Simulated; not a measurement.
Crystal: BaF2 (Frankdicksonite).

```
Ba F
1.0
     0.00000    3.10005    3.10005
     3.10005    0.00000    3.10005
     3.10005    3.10005    0.00000
Ba F
1 2
Direct
  0.00000 0.00000 0.00000
  0.75000 0.75000 0.75000
  0.25000 0.25000 0.25000
```

| Item | Value |
| --- | --- |
| Program | unnamed code |
| Task | relaxation of cell and atoms |
| Functional | RPBE |
| Potentials or basis | built-in PAW |
| Cutoff | 420 eV (not typed: the program's choice for these potentials) |
| k mesh | 8 × 8 × 8 |
| Occupations | fermi-dirac, width 0.05 eV |
| Spin | no spin polarisation |

At the start: volume 19.86 Å³/atom.

**Question.** Where does the relaxation end?

**Answer.** It ends after 7 steps and the volume is 21.41 Å³/atom (+7.8 %); space group Fm-3m (No. 225, to 0.05 Å).

The path:
```csv
step,energy change (eV),largest force (eV/Å),volume (Å³)
1,0.0000,0.0000,59.58
2,-0.0406,0.0000,63.95
3,-0.0414,0.0000,63.68
4,-0.0547,0.0000,63.68
5,-0.0545,0.0000,64.14
6,-0.0543,0.0000,64.23
7,-0.0554,0.0000,64.23
```

Final structure:
```cif
data_structure
_symmetry_space_group_name_H-M 'P 1'
_symmetry_Int_Tables_number 1
_cell_length_a 4.4953
_cell_length_b 4.4953
_cell_length_c 4.4953
_cell_angle_alpha 60.000
_cell_angle_beta 60.000
_cell_angle_gamma 60.000
_cell_volume 64.23
loop_
_atom_site_label
_atom_site_type_symbol
_atom_site_fract_x
_atom_site_fract_y
_atom_site_fract_z
_atom_site_occupancy
Ba1 Ba 0.00000 0.00000 0.00000 1
F1 F 0.75000 0.75000 0.75000 1
F2 F 0.25000 0.25000 0.25000 1
```

Caveat: the plane-wave basis is chosen anew once the cell has moved, so the energies of steps on either side of that aren't comparable; the pressure holds a Pulay correction of +0.3 GPa for the finite cutoff; the PAW data sets come from PBE, with cores solved anew for the run's functional, which leaves a small shift of forces and pressure.

The RPBE cell relaxation behind this (3 atoms in its input) took 7.5 s of wall time on 2 threads of Arm Neoverse V1, with a peak memory of 0.34 GiB. Command: `dft run input.yaml --threads 2 --pin off --max-ram 5632MiB --backend cpu --events-out ev --progress --plain --runs-dir out`. The host was shared, and the program was a development build.
